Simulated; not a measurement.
The system is SiTe2.

```
CELL_PARAMETERS angstrom
3.80047 0.00000 0.00000
-1.90024 3.29130 0.00000
0.00000 0.00000 7.07909
ATOMIC_POSITIONS crystal
Te 0.66667 0.33333 0.22659
Te 0.33333 0.66667 0.77341
Si 0.00000 0.00000 0.00000
```

The cell comes from a database or a generator and needn't be the stable form of this composition.

Base run:

```yaml
Program: an electronic-structure code
Functional: r2SCAN
Potentials_or_basis: built-in PAW
Cutoff: "500 eV (not typed: the program's choice for these potentials)"
k_mesh: 8 × 8 × 4
Occupations: fermi-dirac, width 0.05 eV
Spin: no spin polarisation
```

Its results: band gap on the k mesh none (metal or under the smearing width); pressure 0.0 GPa.

Problem. The run is repeated on the same cell with these changes: functional from r2SCAN to LDA; cutoff from 500 eV (not typed: the program's choice for these potentials) to 420 eV (not typed: the program's choice for these potentials). What comes out?

Solution. Band gap on the k mesh none (metal or under the smearing width); pressure -2.6 GPa.

Caveats: spin-orbit coupling is left out, which moves the levels of the heavy elements; the PAW data sets come from PBE, with cores solved anew for the run's functional, which leaves a small shift of forces and pressure.

Wall times with 3 atoms in the input: LDA band structure, 6.7 s; r2SCAN band structure, 9.1 s. They ran on 2 threads of AMD EPYC 7R43 (Zen 3). Launch command: `dft run input.yaml --threads 2 --pin off --max-ram 5632MiB --backend cpu --events-out ev --progress --plain --runs-dir out`. The times give a sense of scale, and aren't a controlled comparison. The hosts were shared, and the program was a development build.
